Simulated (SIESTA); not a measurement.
The system is AgAu.

```xyz
2
Lattice="2.9352 0.0000 0.0000 -1.4676 2.5419 0.0000 0.0000 0.0000 4.6969" Properties=species:S:1:pos:R:3 pbc="T T T"
Au    1.4676    0.8473    0.0000
Ag    0.0000    0.0000    2.3485
```

The cell comes from a database or a generator and needn't be the stable form of this composition.

```yaml
Program: SIESTA 5.4.2
Task: single point
Functional: PBEsol
Potentials_or_basis: PseudoDojo 0.4 standard (PBEsol files)
Basis: DZP (energy shift 0.003 Ry; two zetas on semicore shells)
Grid_cutoff: 800 Ry
Energy_shift: 0.003 Ry
k_mesh: 10 × 10 × 6
Occupations: fermi-dirac, width 0.05 eV
Spin: no spin polarisation
```

On this cell: pressure -4.1 GPa; largest force under 0.003 eV/Å; band gap on the k mesh none (metal or under the smearing width).

The same run follows on a disturbed copy (atoms moved at random, drawn with an rms of 0.05 Å):

```
Au Ag
1.0
     2.93517    0.00000    0.00000
    -1.46758    2.54193    0.00000
     0.00000    0.00000    4.69691
Au Ag
1 1
Direct
  0.66103 0.31770 0.99729
  0.02031 0.01576 0.50354
```

What changes?

The energy (extrapolated to zero smearing) moves by +3.4 meV/atom; pressure -4.0 GPa; largest force 0.246 eV/Å; band gap on the k mesh none (metal or under the smearing width).

Forces in eV/Å, atoms in the order of the input:
```
Au   0.040  0.076  0.230
Ag  -0.040 -0.076 -0.230
```

Stress tensor (GPa, compression positive):
```
-3.93  0.27  0.07
 0.27 -5.37  0.09
 0.07  0.09 -2.63
```

Caveats: short orbitals over semicore shells can move pressures by several GPa; the basis of atomic orbitals isn't converged, which shifts pressures, moduli and gaps.

Cost: of two timed runs behind this (PBEsol single point; inputs of 2 atoms), the shorter took 42 s of wall time and the longer 43 s, on one thread of Intel Xeon Platinum 8488C (Sapphire Rapids). Launch command of the longer: `siesta AgAu.fdf > AgAu.out 2>&1`. The hosts were shared, so the times are rough.
